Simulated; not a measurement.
Ta-181 nuclear quadrupole resonance in Ta2C

Cell: a COD entry, ions relaxed with PBE at fixed cell.

```yaml
crystal:
  lattice:
    - [3.10590, 0.00000, 0.00000]
    - [-1.55295, 2.68979, 0.00000]
    - [0.00000, 0.00000, 4.94640]
  atoms:
    - { symbol: Ta, position: [0.33333, 0.66667, 0.25352] }
    - { symbol: Ta, position: [0.66667, 0.33333, 0.74648] }
    - { symbol: C, position: [0.00000, 0.00000, 0.00000] }
```

Sites (sets of like atoms) are named by element and the number of their first atom in this list.

All values are calculated (DFT, PBE, plane waves and PAW, scalar-relativistic, 420 eV cutoff, Γ-centred 17×17×10 k-points, Fermi–Dirac smearing 0.05 eV), not measured.

Ta-181: I = 7/2, Q = 3170 mb (year-2017 value). Static lattice, zero field.

(1) Predict the zero-field Ta-181 lines of each site.

Answers

(1) For I = 7/2 and η = 0 the lines are |C_Q|/14 times 1, 2 and 3; η shifts the lowest up most.

| site | atoms | V_zz (10²¹ V/m²) | C_Q (MHz) | η | line frequencies (MHz) |
| --- | --- | --- | --- | --- | --- |
| Ta | 1, 2 | -8.42 | -645 | 0.00 | 46.1, 92.1, 138.2 |

An axis of threefold or higher order runs through Ta, so V_zz lies along it and η is zero.

The run finds no gap above 0.1 eV (a metal, or nearly one), so the gradients can move by 10 % or more with the k-mesh. Without spin–orbit coupling the gradients at and beside Ta can be off by some per cent, at some sites by more. With these PAW files V_zz is typically within 2 to 3 % of all-electron values, but misses above 10 % occur on Ta.

Run time: the run behind this (3 atoms in its input) took 32 s of wall time on one thread of Intel Xeon Platinum 8259CL (Skylake/Cascade Lake), with a peak memory of 0.62 GiB. The command was `dft run input.yaml --threads 1 --pin off --max-ram 3072MiB --backend cpu --events-out ev --progress --plain --runs-dir out`. The host was shared with other jobs. The program was a development build.
